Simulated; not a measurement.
## Stationary points along a deformation path in K2PtS2

These are results of an electronic-structure code, DFT PBE, scalar-relativistic, plane waves, PAW, not measurements. Settings: plane waves to 420 eV, k-mesh 10×10×10 (Γ-centred), Gaussian smearing 0.05 eV. Spin–orbit coupling is left out, which can shift energies with elements as heavy as these. No spin polarisation. Energies are free energies at this smearing, counted from the undisturbed cell; pressure is positive in compression.

The undisturbed cell (as given, not relaxed at this level; it stands at 2.4 GPa, and it needn't be the usual structure):

```xyz
5
Lattice="-1.7950 3.5400 4.6850 1.7950 -3.5400 4.6850 1.7950 3.5400 -4.6850" Properties=species:S:1:pos:R:3 pbc="T T T"
K     1.7950    0.0000    2.8860
K     0.0000    3.5400    1.7990
Pt    0.0000    0.0000    0.0000
S     0.0000    2.0107    4.6850
S     1.7950    1.5293    0.0000
```

At fixed volume and fractional coordinates, lengths along (0.000, 0.000, 1.000) are scaled against those across it; ρ is that ratio over its starting value. V = 23.816 Å³/atom. Δσ is the stress along the axis less the mean stress across it (compression positive).

| ρ | ΔE (meV/atom) | Δσ (GPa) | space group |
| --- | --- | --- | --- |
| 0.850 | 98.1 | 12.75 | Immm |
| 0.920 | 22.3 | 6.43 | Immm |
| 1.000 | 0.0 | -1.20 | Immm |
| 1.100 | 57.8 | -11.31 | Immm |
| 1.200 | 200.5 | -22.05 | Immm |

How does the stress give the slope of the energy, and where is the energy stationary?

Along the path d ln(length) is 2/3 d ln ρ on the axis and −1/3 d ln ρ across it, so dE/d ln ρ = −(2/3) V Δσ: the energy falls with ρ where Δσ is positive. Δσ vanishes or changes sign between ρ = 0.920 and 1.000, a minimum (near 0.99 by linear interpolation). Pairs of stationary points between two samples would go unseen, and could change a minimum read from distant neighbours into a maximum.

Integrate that slope from ρ = 1 to 1.200 by the trapezoid rule.

With V/N in Å³ and 1 eV/Å³ = 160.2 GPa the slopes at ρ = 1.000, 1.100, 1.200 are 119, 1121, 2185 meV/atom per unit of ln ρ. The steps add 59.1 + 143.8 = 202.9 meV/atom, against 200.5 from the energies; the trapezoid rule misses the curvature of the slope within each step.

Forces appear on the atoms along this scan, and letting them relax would lower the energy and soften the response.

Cost: 5 of the runs behind this (PBE single point; inputs of 5 atoms) needed 18 to 24 s of wall time each (median 18 s), on one thread (processor not recorded). The program was a development build.
